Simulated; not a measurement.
Sc₃OsC₄ polymorphs, one row open

These are results of DFT PBE, scalar-relativistic, plane waves, PAW, not measurements. All cells share a 420 eV cutoff and Γ-centred k meshes spaced at most about 0.3 Å⁻¹ (about 0.25 or finer for metals, 2π included). No spin polarisation.

Temperature and zero-point effects are left out. Rows are sorted by volume; energies count from the lowest form computed. Coordination counts C atoms around Os and Sc (those within 1.25 times the shortest such distance or 1.15 times the sum of covalent radii; a plus sign parts nearer from farther groups; a slash parts the counts of unlike sites).

```csv
row,form,source,atoms,coordination,V (Å³/atom),gap on mesh (eV),ΔE (meV/atom)
1,Pmmm,invented,8,"Sc 6/12, Os 2",10.4,0,499
2,Pm-3m,invented,8,"Sc 6, Os 6",11.4,0,421
3,Immm,COD,8,"Sc 6/8, Os 4",11.6,0,0
4,P4/mmm,invented,8,"Sc 6, Os 2+4",11.8,0,?
5,Imm2,invented,8,"Sc 1+2/2+4, Os 4",13.8,0,468
```

The cell of row 4:

```xyz
8
Lattice="3.2493 0.0000 0.0000 0.0000 3.2493 0.0000 0.0000 0.0000 8.9206" Properties=species:S:1:pos:R:3 pbc="T T T"
Sc    1.6246    1.6246    6.7557
Sc    0.0000    0.0000    4.4603
Sc    1.6246    1.6246    2.1649
Os    0.0000    0.0000    0.0000
C     0.0000    0.0000    2.0303
C     1.6246    1.6246    0.0000
C     0.0000    0.0000    6.8902
C     1.6246    1.6246    4.4603
```

**Question.** Estimate the missing energy, and say where the row ranks.

**Answer.** 0.41 eV/atom, which puts it above row 3 and below row 2. Counting C atoms around Os and Sc, row 4 has Sc 6, Os 2+4 and the lowest form (row 3) has Sc 6/8, Os 4. The lowest form (row 3) holds C–C pairs (shortest 1.44 Å); in row 4 the shortest C–C distance is 3.07 Å.

The lowest form is a structure that the Crystallography Open Database (COD) lists.

The k mesh leaves some 4 meV/atom of noise in the energy of each metallic cell. Spin–orbit coupling, which can matter for Os, is left out. Cells relaxed within their symmetry can be saddle points. Some structure types and database cells were kept out of the candidates from the start, so a known form may be missing.
